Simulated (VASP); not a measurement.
A run of VASP 6.6.1 is set up as follows.

The input INCAR:

```
AGGAC = 1.0
AGGAX = 1.0
ALDAC = 0.0
ALDAX = 1.0
ALGO = Fast
EDIFF = 1E-6
ENCUT = 520
GGA = B5
ISIF = 2
ISMEAR = 0
IVDW = 12
LASPH = True
LCHARG = False
LMAXMIX = 4
LREAL = False
LWAVE = False
NELM = 60
NELMDL = -12
PREC = Accurate
SIGMA = 0.05
VDW_A1 = 0.4298
VDW_A2 = 4.2359
VDW_S6 = 1.0
VDW_S8 = 2.6996
```

File MgAu.cif:

```cif
data_MgAu
_cell_length_a 3.25900000
_cell_length_b 3.25900000
_cell_length_c 3.25900000
_cell_angle_alpha 90.00000000
_cell_angle_beta 90.00000000
_cell_angle_gamma 90.00000000
_space_group_name_H-M_alt 'Pm-3m'
_space_group_name_Hall '-P 4 2 3'
_space_group_IT_number 221
loop_
_space_group_symop_operation_xyz
'x,y,z'
'-x,-y,-z'
'-y,x,z'
'y,-x,-z'
'-x,-y,z'
'x,y,-z'
'y,-x,z'
'-y,x,-z'
'x,-y,-z'
'-x,y,z'
'-y,-x,-z'
'y,x,z'
'-x,y,-z'
'x,-y,z'
'y,x,-z'
'-y,-x,z'
'z,x,y'
'-z,-x,-y'
'z,-y,x'
'-z,y,-x'
'z,-x,-y'
'-z,x,y'
'z,y,-x'
'-z,-y,x'
'-z,x,-y'
'z,-x,y'
'-z,-y,-x'
'z,y,x'
'-z,-x,y'
'z,x,-y'
'-z,y,x'
'z,-y,-x'
'y,z,x'
'-y,-z,-x'
'x,z,-y'
'-x,-z,y'
'-y,z,-x'
'y,-z,x'
'-x,z,y'
'x,-z,-y'
'-y,-z,x'
'y,z,-x'
'-x,-z,-y'
'x,z,y'
'y,-z,-x'
'-y,z,x'
'x,-z,y'
'-x,z,-y'
loop_
_atom_site_label
_atom_site_type_symbol
_atom_site_symmetry_multiplicity
_atom_site_Wyckoff_symbol
_atom_site_fract_x
_atom_site_fract_y
_atom_site_fract_z
_atom_site_occupancy
Au1 Au 1 a 0.0000000000 0.0000000000 0.0000000000 1
Mg1 Mg 1 b 0.5000000000 0.5000000000 0.5000000000 1
```

The input KPOINTS:

```
k-points
0
Gamma
  8 8 8
```

File POSCAR:

```
Au Mg
 1.0000000000000000
     3.2589999999999999    0.0000000000000000    0.0000000000000000
     0.0000000000000000    3.2589999999999999    0.0000000000000000
     0.0000000000000000    0.0000000000000000    3.2589999999999999
 Au  Mg 
   1   1
Cartesian
  0.0000000000000000  0.0000000000000000  0.0000000000000000
  1.6294999999999999  1.6294999999999999  1.6294999999999999
```

File KPOINTS_OPT:

```
path GXMGRX,MR
15
line-mode
reciprocal
 0.0000000000  0.0000000000  0.0000000000  G
 0.0000000000  0.5000000000  0.0000000000  X

 0.0000000000  0.5000000000  0.0000000000  X
 0.5000000000  0.5000000000  0.0000000000  M

 0.5000000000  0.5000000000  0.0000000000  M
 0.0000000000  0.0000000000  0.0000000000  G

 0.0000000000  0.0000000000  0.0000000000  G
 0.5000000000  0.5000000000  0.5000000000  R

 0.5000000000  0.5000000000  0.5000000000  R
 0.0000000000  0.5000000000  0.0000000000  X

 0.5000000000  0.5000000000  0.0000000000  M
 0.5000000000  0.5000000000  0.5000000000  R
```

Potentials or basis: VASP PAW PBE potentials, release 64 (Au, Mg).

The run is started by

```console
$ ase convert -i cif -o vasp MgAu.cif POSCAR
$ cat potpaw_PBE.64/Au/POTCAR potpaw_PBE.64/Mg/POTCAR > POTCAR
$ mpirun -np 1 vasp_std > vasp.out
```

**Question.** Predict the pressure.

**Answer.** -2.6 GPa.

**Question.** What does it give for the dispersion energy per atom?

**Answer.** -1.147 eV.

**Question.** What does it give for the band gap along the path?

**Answer.** None (metal or under the smearing width).

Levels at the corners of the path, in eV from the Fermi level:
```
point  band 2  band 3  band 4  band 5  band 6  band 7  band 8  band 9  band 10
    Γ   -5.70   -5.70   -3.96   -3.96   -3.96    5.54    5.54    5.54     9.34
    X   -5.42   -4.66   -4.66   -4.04   -3.87   -2.45    7.88    8.66     8.66
    X   -5.42   -4.66   -4.66   -4.04   -3.87   -2.45    7.88    8.66     8.66
    M   -5.56   -4.55   -4.55   -3.21   -1.08   -1.08   -0.52    4.18    11.58
    M   -5.56   -4.55   -4.55   -3.21   -1.08   -1.08   -0.52    4.18    11.58
    Γ   -5.70   -5.70   -3.96   -3.96   -3.96    5.54    5.54    5.54     9.34
    Γ   -5.70   -5.70   -3.96   -3.96   -3.96    5.54    5.54    5.54     9.34
    R   -5.80   -5.80   -3.17   -3.17    2.17    2.17    2.17    2.55     4.87
    R   -5.80   -5.80   -3.17   -3.17    2.17    2.17    2.17    2.55     4.87
    X   -5.42   -4.66   -4.66   -4.04   -3.87   -2.45    7.88    8.66     8.66
    M   -5.56   -4.55   -4.55   -3.21   -1.08   -1.08   -0.52    4.18    11.58
    R   -5.80   -5.80   -3.17   -3.17    2.17    2.17    2.17    2.55     4.87
```

Caveat: the PAW data sets were made with another functional, which shifts forces and pressure a little; spin-orbit coupling is left out, which moves the levels of the heavy elements; pairwise dispersion overbinds metals, which lowers pressure and volume.

Timing: the BLYP+D3(BJ) band structure behind this (2 atoms in its input) took 23 s of wall time on one MPI rank of Intel Xeon Platinum 8259CL (Skylake/Cascade Lake). The host was shared, so the time is rough.
